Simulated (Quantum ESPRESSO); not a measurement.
# Nb (Im-3m) in Quantum ESPRESSO: notebook, part 2 of 3

Quantum ESPRESSO 7.5. The steps go on from the part before.

### 3 Phonons, PBE

Input file pw.in:

```
&CONTROL
  calculation = 'scf'
  prefix = 'pwscf'
  outdir = './tmp'
  pseudo_dir = './pseudo'
  tprnfor = .true.
  tstress = .true.
  disk_io = 'low'
/
&SYSTEM
  ibrav = 0
  nat = 1
  ntyp = 1
  ecutwfc = 45
  ecutrho = 360
  nbnd = 12
  occupations = 'smearing'
  smearing = 'mv'
  degauss = 0.01469973
/
&ELECTRONS
  conv_thr = 2d-10
  electron_maxstep = 120
  mixing_beta = 0.5
/
ATOMIC_SPECIES
Nb    92.9064 nb_pbe_v1.uspp.F.UPF
CELL_PARAMETERS angstrom
  -1.6639500000    1.6639500000    1.6639500000
   1.6639500000   -1.6639500000    1.6639500000
   1.6639500000    1.6639500000   -1.6639500000
ATOMIC_POSITIONS crystal
Nb     0.0000000000    0.0000000000    0.0000000000
K_POINTS automatic
11 11 11 0 0 0
```

Input file relax.in:

```
&CONTROL
  calculation = 'vc-relax'
  prefix = 'pwscf'
  outdir = './tmp'
  pseudo_dir = './pseudo'
  tprnfor = .true.
  tstress = .true.
  disk_io = 'low'
  nstep = 40
  forc_conv_thr = 0.0001
  etot_conv_thr = 1d-06
/
&SYSTEM
  ibrav = 0
  nat = 1
  ntyp = 1
  ecutwfc = 45
  ecutrho = 360
  nbnd = 12
  occupations = 'smearing'
  smearing = 'mv'
  degauss = 0.01469973
/
&ELECTRONS
  conv_thr = 2d-10
  electron_maxstep = 120
  mixing_beta = 0.5
/
&IONS
  ion_dynamics = 'bfgs'
/
&CELL
  cell_dynamics = 'bfgs'
  press = 0
  press_conv_thr = 0.2
/
ATOMIC_SPECIES
Nb    92.9064 nb_pbe_v1.uspp.F.UPF
CELL_PARAMETERS angstrom
  -1.6639500000    1.6639500000    1.6639500000
   1.6639500000   -1.6639500000    1.6639500000
   1.6639500000    1.6639500000   -1.6639500000
ATOMIC_POSITIONS crystal
Nb     0.0000000000    0.0000000000    0.0000000000
K_POINTS automatic
11 11 11 0 0 0
```

Input file scf2.in:

```
&CONTROL
  calculation = 'scf'
  prefix = 'pwscf'
  outdir = './tmp'
  pseudo_dir = './pseudo'
  tprnfor = .true.
  tstress = .true.
  disk_io = 'low'
/
&SYSTEM
  ibrav = 0
  nat = 1
  ntyp = 1
  ecutwfc = 45
  ecutrho = 360
  nbnd = 12
  occupations = 'smearing'
  smearing = 'mv'
  degauss = 0.01469973
/
&ELECTRONS
  conv_thr = 1d-13
  electron_maxstep = 120
  mixing_beta = 0.5
  startingpot = 'file'
  startingwfc = 'file'
/
ATOMIC_SPECIES
Nb    92.9064 nb_pbe_v1.uspp.F.UPF
CELL_PARAMETERS angstrom
  -1.6556724570    1.6556724570    1.6556724570
   1.6556724570   -1.6556724570    1.6556724570
   1.6556724570    1.6556724570   -1.6556724570
ATOMIC_POSITIONS crystal
Nb     0.0000000000    0.0000000000    0.0000000000
K_POINTS automatic
11 11 11 0 0 0
```

Input file ph.in:

```
phonons of Nb
&INPUTPH
  prefix = 'pwscf'
  outdir = './tmp'
  tr2_ph = 1d-18
  fildyn = 'dyn'
  niter_ph = 90
  alpha_mix(1) = 0.4
/
0.4330127019 0.4330127019 -0.0000000000
```

Potentials or basis: GBRV 1.5 PBE.

Launch:

```console
$ OMP_NUM_THREADS=1 mpirun -n 4 pw.x -nk 4 -in pw.in > pw.out
$ OMP_NUM_THREADS=1 mpirun -n 4 pw.x -nk 4 -in relax.in > relax.out
$ OMP_NUM_THREADS=1 mpirun -n 4 pw.x -nk 4 -in scf2.in > scf2.out
$ OMP_NUM_THREADS=1 mpirun -n 4 ph.x -nk 4 -in ph.in > ph.out
```

pw.out:

```text
This program is part of the open-source Quantum ESPRESSO suite
     for quantum simulation of materials; please cite
[... 6 lines left out ...]
     using ibrav=0 with symmetry is DISCOURAGED, use correct ibrav instead

     K-points division:     npool     =       4
     Subspace diagonalization in iterative solution of the eigenvalue problem:
     a serial algorithm will be used

     G-vector sticks info
     --------------------
     sticks:   dense  smooth     PW     G-vecs:    dense   smooth      PW
     Sum         801     399    129                14363     5089     959

     Using Slab Decomposition

     bravais-lattice index     =            0
     lattice parameter (alat)  =       5.4463  a.u.
     unit-cell volume          =     124.3591 (a.u.)^3
     number of atoms/cell      =            1
     number of atomic types    =            1
     number of electrons       =        13.00
     number of Kohn-Sham states=           12
     kinetic-energy cutoff     =      45.0000  Ry
     charge density cutoff     =     360.0000  Ry
     scf convergence threshold =      2.0E-10
     mixing beta               =       0.5000
     number of iterations used =            8  plain     mixing
     Exchange-correlation= SLA  PW   PBE  PBE
                           (   1   4   3   4   0   0   0)

     celldm(1)=   5.446278  celldm(2)=   0.000000  celldm(3)=   0.000000
     celldm(4)=   0.000000  celldm(5)=   0.000000  celldm(6)=   0.000000

     crystal axes: (cart. coord. in units of alat)
               a(1) = (  -0.577350   0.577350   0.577350 )
               a(2) = (   0.577350  -0.577350   0.577350 )
               a(3) = (   0.577350   0.577350  -0.577350 )

     reciprocal axes: (cart. coord. in units 2 pi/alat)
               b(1) = ( -0.000000  0.866025  0.866025 )
               b(2) = (  0.866025 -0.000000  0.866025 )
               b(3) = (  0.866025  0.866025  0.000000 )

     PseudoPot. # 1 for Nb read from file:
     nb_pbe_v1.uspp.F.UPF
     Pseudo is Ultrasoft + core correction, Zval = 13.0
     Generated by new atomic code, or converted to UPF format
     Using radial grid of  887 points,  6 beta functions with:
                l(1) =   0
                l(2) =   0
                l(3) =   1
                l(4) =   1
                l(5) =   2
                l(6) =   2
     Q(r) pseudized with  6 coefficients,  rinner =    1.000   1.000   1.000
                                                       1.000   1.000

     atomic species   valence    mass     pseudopotential
     Nb               13.00    92.90640     Nb( 1.00)

     48 Sym. Ops., with inversion, found

   Cartesian axes

     site n.     atom                  positions (alat units)
         1        Nb     tau(   1) = (   0.0000000   0.0000000   0.0000000  )

     number of k points=    56  Marzari-Vanderbilt smearing, width (Ry)=  0.0147
                       cart. coord. in units 2pi/alat
        k(    1) = (   0.0000000   0.0000000   0.0000000), wk =   0.0015026
        k(    2) = (   0.0787296   0.0787296   0.0000000), wk =   0.0180316
        k(    3) = (   0.1574592   0.1574592   0.0000000), wk =   0.0180316
        k(    4) = (   0.2361887   0.2361887   0.0000000), wk =   0.0180316
        k(    5) = (   0.3149183   0.3149183   0.0000000), wk =   0.0180316
        k(    6) = (   0.3936479   0.3936479   0.0000000), wk =   0.0180316
[... 48 lines left out ...]
        k(   55) = (  -0.7872958  -0.0787296  -0.0787296), wk =   0.0120210
        k(   56) = (  -0.0000000  -0.0000000   0.7872958), wk =   0.0090158

     Dense  grid:    14363 G-vectors     FFT dimensions: (  36,  36,  36)

     Smooth grid:     5089 G-vectors     FFT dimensions: (  24,  24,  24)

     Initial potential from superposition of free atoms

     starting charge      12.9973, renormalised to      13.0000
     Starting wfcs are   13 randomized atomic wfcs

     Self-consistent Calculation

     iteration #  1     ecut=    45.00 Ry     beta= 0.50
     Davidson diagonalization with overlap
     ethr =  1.00E-02,  avg # of iterations =  4.3

     Threshold (ethr) on eigenvalues was too large:
     Diagonalizing with lowered threshold

     Davidson diagonalization with overlap
     ethr =  7.34E-04,  avg # of iterations =  1.2

     total energy              =    -117.91891564 Ry
     estimated scf accuracy    <       0.09651743 Ry

     iteration #  2     ecut=    45.00 Ry     beta= 0.50
     Davidson diagonalization with overlap
     ethr =  7.42E-04,  avg # of iterations =  2.0
[... 36 lines left out ...]
     total energy              =    -117.93184880 Ry
     estimated scf accuracy    <          5.5E-09 Ry

     iteration #  8     ecut=    45.00 Ry     beta= 0.50
     Davidson diagonalization with overlap
     ethr =  3.71E-11,  avg # of iterations =  1.9

     End of self-consistent calculation

          k = 0.0000 0.0000 0.0000 (   627 PWs)   bands (ev):

   -36.9099 -12.2658 -12.2658 -12.2658  11.6247  17.8602  17.8602  17.8602
    20.6928  20.6928  31.6173  31.6173

          k = 0.0787 0.0787 0.0000 (   631 PWs)   bands (ev):

   -36.8924 -12.3731 -12.2987 -12.2667  11.9518  17.6623  17.8050  18.1757
    20.4144  20.6960  31.8693  32.1848
[... 263 lines left out ...]
   -36.5465 -13.1456 -13.1456 -13.0055  14.2400  14.2400  20.7515  22.4109
    22.4109  27.0494  27.0494  27.4531

          k =-0.0000-0.0000 0.7873 (   650 PWs)   bands (ev):

   -36.5345 -13.1334 -13.1137 -13.1137  13.9895  14.0399  22.3488  22.3488
    22.7817  25.9309  27.1385  27.1385

     the Fermi energy is    17.4611 ev

!    total energy              =    -117.93184880 Ry
     estimated scf accuracy    <          9.0E-11 Ry
     smearing contrib. (-TS)   =       0.00025431 Ry
     internal energy E=F+TS    =    -117.93210312 Ry

     The total energy is F=E-TS. E is the sum of the following terms:
     one-electron contribution =     -16.91368029 Ry
     hartree contribution      =      15.19670182 Ry
     xc contribution           =     -18.41768491 Ry
     ewald contribution        =     -97.79743974 Ry

     convergence has been achieved in   8 iterations

     Forces acting on atoms (cartesian axes, Ry/au):

     atom    1 type  1   force =     0.00000000    0.00000000    0.00000000

     Total force =     0.000000     Total SCF correction =     0.000000

     Computing stress (Cartesian axis) and pressure

          total   stress  (Ry/bohr**3)                   (kbar)     P=      -25.09
  -0.00017055   0.00000000  -0.00000000          -25.09        0.00       -0.00
   0.00000000  -0.00017055   0.00000000            0.00      -25.09        0.00
   0.00000000   0.00000000  -0.00017055            0.00        0.00      -25.09

=------------------------------------------------------------------------------=
   JOB DONE.
=------------------------------------------------------------------------------=
```

Run time: 53 s. Hardware: 4 MPI ranks of Intel Xeon Platinum 8488C (Sapphire Rapids), shared host; peak memory 0.36 GiB.

Results:

- Free energy: -1604.5462 eV
- Relaxed volume: 18.15 Å³/atom
- Relaxed cell: a = 2.868 Å, b = 2.868 Å, c = 2.868 Å, α = 109.47°, β = 109.47°, γ = 109.47°
- Space group after relaxing (to 0.05 Å): Im-3m (No. 229)
- Pressure after relaxing: 0.0 GPa
- Band gap on the k mesh: none (metal or under the smearing width)
- Highest phonon frequency at the q point run: 142 cm⁻¹

Step by step:
```tsv
step	energy change (eV)	largest force (eV/Å)	pressure (GPa)	volume (Å³)
1	0.0000	0.0000	-2.51	18.43
2	-0.0021	0.0000	-0.37	18.19
3	-0.0022	0.0000	0.01	18.15
4	-0.0022	0.0000	0.00	18.15
```

Final structure:
```
Nb
1.0
    -1.65567    1.65567    1.65567
     1.65567   -1.65567    1.65567
     1.65567    1.65567   -1.65567
Nb
1
Cartesian
  0.0000 0.0000 0.0000
```

Phonon frequencies in cm⁻¹ (negative: imaginary):
```csv
q point,frequencies
"(0.000, 0.000, 0.500)",103 112 142
```

Phonon modes at q = (0.000, 0.000, 0.500) in reciprocal lattice units:
```
mode  symmetry  cm⁻¹
   1      B_3u   103
   2      B_2u   112
   3      B_1u   142
```

Caveat: the q point doesn't lie on the k mesh, which can shift a metal's frequencies strongly unless the mesh is converged.

### 4 Phonons, PBEsol

Edit pw.in of step 3 so:

```diff
@@ -26,3 +26,3 @@
 ATOMIC_SPECIES
-Nb    92.9064 nb_pbe_v1.uspp.F.UPF
+Nb    92.9064 nb_pbesol_v1.uspp.F.UPF
 CELL_PARAMETERS angstrom
```

Edit relax.in of step 3 so:

```diff
@@ -37,3 +37,3 @@
 ATOMIC_SPECIES
-Nb    92.9064 nb_pbe_v1.uspp.F.UPF
+Nb    92.9064 nb_pbesol_v1.uspp.F.UPF
 CELL_PARAMETERS angstrom
```

Edit scf2.in of step 3 so:

```diff
@@ -28,7 +28,7 @@
 ATOMIC_SPECIES
-Nb    92.9064 nb_pbe_v1.uspp.F.UPF
+Nb    92.9064 nb_pbesol_v1.uspp.F.UPF
 CELL_PARAMETERS angstrom
-  -1.6556724570    1.6556724570    1.6556724570
-   1.6556724570   -1.6556724570    1.6556724570
-   1.6556724570    1.6556724570   -1.6556724570
+  -1.6365070007    1.6365070007    1.6365070007
+   1.6365070007   -1.6365070007    1.6365070007
+   1.6365070007    1.6365070007   -1.6365070007
 ATOMIC_POSITIONS crystal
```

ph.in is that of step 3.

Potentials or basis: GBRV 1.5 PBEsol.

Launch:

```console
$ OMP_NUM_THREADS=1 mpirun -n 4 pw.x -nk 4 -in pw.in > pw.out
$ OMP_NUM_THREADS=1 mpirun -n 4 pw.x -nk 4 -in relax.in > relax.out
$ OMP_NUM_THREADS=1 mpirun -n 4 pw.x -nk 4 -in scf2.in > scf2.out
$ OMP_NUM_THREADS=1 mpirun -n 4 ph.x -nk 4 -in ph.in > ph.out
```

pw.out:

```text
This program is part of the open-source Quantum ESPRESSO suite
     for quantum simulation of materials; please cite
[... 6 lines left out ...]
     using ibrav=0 with symmetry is DISCOURAGED, use correct ibrav instead

     K-points division:     npool     =       4
     Subspace diagonalization in iterative solution of the eigenvalue problem:
     a serial algorithm will be used

     G-vector sticks info
     --------------------
     sticks:   dense  smooth     PW     G-vecs:    dense   smooth      PW
     Sum         801     399    129                14363     5089     959

     Using Slab Decomposition

     bravais-lattice index     =            0
     lattice parameter (alat)  =       5.4463  a.u.
     unit-cell volume          =     124.3591 (a.u.)^3
     number of atoms/cell      =            1
     number of atomic types    =            1
     number of electrons       =        13.00
[... 127 lines left out ...]
     estimated scf accuracy    <       0.10008417 Ry
[... 43 lines left out ...]
     iteration #  8     ecut=    45.00 Ry     beta= 0.50
     Davidson diagonalization with overlap
     ethr =  2.75E-11,  avg # of iterations =  2.0

     End of self-consistent calculation

          k = 0.0000 0.0000 0.0000 (   627 PWs)   bands (ev):

   -36.9510 -12.3256 -12.3256 -12.3256  11.4586  17.7222  17.7222  17.7222
    20.5547  20.5547  31.4684  31.4684
[... 273 lines left out ...]
   -36.5724 -13.2006 -13.1808 -13.1808  13.8389  13.8898  22.2343  22.2343
    22.6749  25.7646  26.9826  26.9826

     the Fermi energy is    17.3204 ev

!    total energy              =    -117.92434281 Ry
     estimated scf accuracy    <          1.9E-10 Ry
     smearing contrib. (-TS)   =       0.00026283 Ry
     internal energy E=F+TS    =    -117.92460564 Ry

     The total energy is F=E-TS. E is the sum of the following terms:
     one-electron contribution =     -17.00427020 Ry
     hartree contribution      =      15.15967079 Ry
     xc contribution           =     -18.28256649 Ry
     ewald contribution        =     -97.79743974 Ry

     convergence has been achieved in   8 iterations

     Forces acting on atoms (cartesian axes, Ry/au):

     atom    1 type  1   force =     0.00000000    0.00000000    0.00000000

     Total force =     0.000000     Total SCF correction =     0.000000

     Computing stress (Cartesian axis) and pressure

          total   stress  (Ry/bohr**3)                   (kbar)     P=      -83.27
  -0.00056608  -0.00000000  -0.00000000          -83.27       -0.00       -0.00
  -0.00000000  -0.00056608  -0.00000000           -0.00      -83.27       -0.00
  -0.00000000  -0.00000000  -0.00056608           -0.00       -0.00      -83.27

=------------------------------------------------------------------------------=
   JOB DONE.
=------------------------------------------------------------------------------=
```

It took 56 s on 4 MPI ranks of Intel Xeon Platinum 8488C (Sapphire Rapids), shared host; peak memory 0.36 GiB.

Results:

* Free energy: -1604.4648 eV
* Relaxed volume: 17.53 Å³/atom
* Relaxed cell: a = 2.835 Å, b = 2.835 Å, c = 2.835 Å, α = 109.47°, β = 109.47°, γ = 109.47°
* Space group after relaxing (to 0.05 Å): Im-3m (No. 229)
* Pressure after relaxing: 0.0 GPa
* Band gap on the k mesh: none (metal or under the smearing width)
* Highest phonon frequency at the q point run: 138 cm⁻¹

Step by step:
```csv
step,energy change (eV),largest force (eV/Å),pressure (GPa),volume (Å³)
1,0.0000,0.0000,-8.33,18.43
2,-0.0236,0.0000,-1.27,17.66
3,-0.0241,0.0000,0.07,17.52
4,-0.0241,0.0000,0.00,17.53
```

Final structure:
```
Nb
1.0
    -1.63651    1.63651    1.63651
     1.63651   -1.63651    1.63651
     1.63651    1.63651   -1.63651
Nb
1
Cartesian
  0.0000 0.0000 0.0000
```

Phonon frequencies in cm⁻¹ (negative: imaginary):
```tsv
q point	frequencies
(0.000, 0.000, 0.500)	118 133 138
```

Phonon modes at q = (0.000, 0.000, 0.500) in reciprocal lattice units:
```csv
mode,symmetry,cm⁻¹
1,B_2u,118
2,B_3u,133
3,B_1u,138
```

Caveat: the q point doesn't lie on the k mesh, which can shift a metal's frequencies strongly unless the mesh is converged.

(Continued in part 3 of 3.)
